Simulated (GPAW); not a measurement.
Set up this calculation in GPAW 26.7.0, as an ASE script.

* Task: band structure
* Functional: LDA
* Potentials or basis: PAW data sets generated in the run's folder for this functional
* Cutoff: 800 eV
* Basis: pw
* k mesh: 6 × 6 × 4
* Occupations: fermi-dirac, width 0.05 eV
* Spin: no spin polarisation
* Maxiter: 150
* Band path: GXMGZRAZ,XR,MA
* Band points: 100

The structure of NaBi lies in NaBi.cif:

```cif
data_NaBi
_cell_length_a 3.40520362
_cell_length_b 3.40520362
_cell_length_c 4.86713862
_cell_angle_alpha 90.00000000
_cell_angle_beta 90.00000000
_cell_angle_gamma 90.00000000
_space_group_name_H-M_alt 'P4/mmm'
_space_group_name_Hall '-P 4 2'
_space_group_IT_number 123
loop_
_space_group_symop_operation_xyz
'x,y,z'
'-x,-y,-z'
'-y,x,z'
'y,-x,-z'
'-x,-y,z'
'x,y,-z'
'y,-x,z'
'-y,x,-z'
'x,-y,-z'
'-x,y,z'
'-y,-x,-z'
'y,x,z'
'-x,y,-z'
'x,-y,z'
'y,x,-z'
'-y,-x,z'
loop_
_atom_site_label
_atom_site_type_symbol
_atom_site_symmetry_multiplicity
_atom_site_Wyckoff_symbol
_atom_site_fract_x
_atom_site_fract_y
_atom_site_fract_z
_atom_site_occupancy
Bi1 Bi 1 a 0.0000000000 0.0000000000 0.0000000000 1
Na1 Na 1 d 0.5000000000 0.5000000000 0.5000000000 1
```

The cell is a database's computed one.

One way to write it, as run:

run.py

```python
from ase.dft.bandgap import bandgap
from ase.io import read, write
from ase.units import GPa
from gpaw import GPAW, PW, setup_paths

setup_paths.insert(0, '.')

atoms = read('NaBi.cif')

calc = GPAW(mode=PW(800),
            xc='LDA',
            kpts={'size': (6, 6, 4), 'gamma': True},
            occupations={'name': 'fermi-dirac', 'width': 0.05},
            nbands=20,
            convergence={'density': 1e-05, 'energy': 1e-05},
            maxiter=150,
            txt='gpaw.txt')
atoms.calc = calc
energy = atoms.get_potential_energy()
forces = atoms.get_forces()
stress = atoms.get_stress()
calc.write('gs.gpw')
write('result.traj', atoms)
print(f'Energy: {energy:.6f} eV')
print('Forces (eV/A):')
print(forces.round(4))
print('Stress (GPa):', (stress / GPa).round(3))
print('Fermi level:', round(calc.get_fermi_level(), 4), 'eV')
print(f'Gap: {bandgap(calc)[0]:.4f} eV, direct: {bandgap(calc, direct=True)[0]:.4f} eV')

path = atoms.cell.bandpath('GXMGZRAZ,XR,MA', npoints=100, eps=1e-4)
bs_calc = calc.fixed_density(kpts=path, symmetry='off', nbands=33,
                             convergence={'bands': 'CBM+6.0', 'eigenstates': 1e-6}, txt='bands.txt')
bs = bs_calc.band_structure()
bs.write('bs.json')
print(f'Gap on the path: {bandgap(bs_calc)[0]:.4f} eV')
```

Potentials or basis: PAW data sets generated in the run's folder for this functional, pw.

Command:

```bash
$ gpaw-setup -f LDA Bi Na
$ OMP_NUM_THREADS=1 python run.py
```

Results of the run:

* Pressure: -1.9 GPa
* Band gap along the path: none (metal or under the smearing width)

Caveat: spin-orbit coupling is left out, which moves the levels of the heavy elements.

Wall time 98 s on 1 thread of Intel(R) Xeon(R) Platinum 8259CL CPU @ 2.50GHz (Skylake/Cascade Lake), with other jobs on the host, peak memory 0.43 GiB.
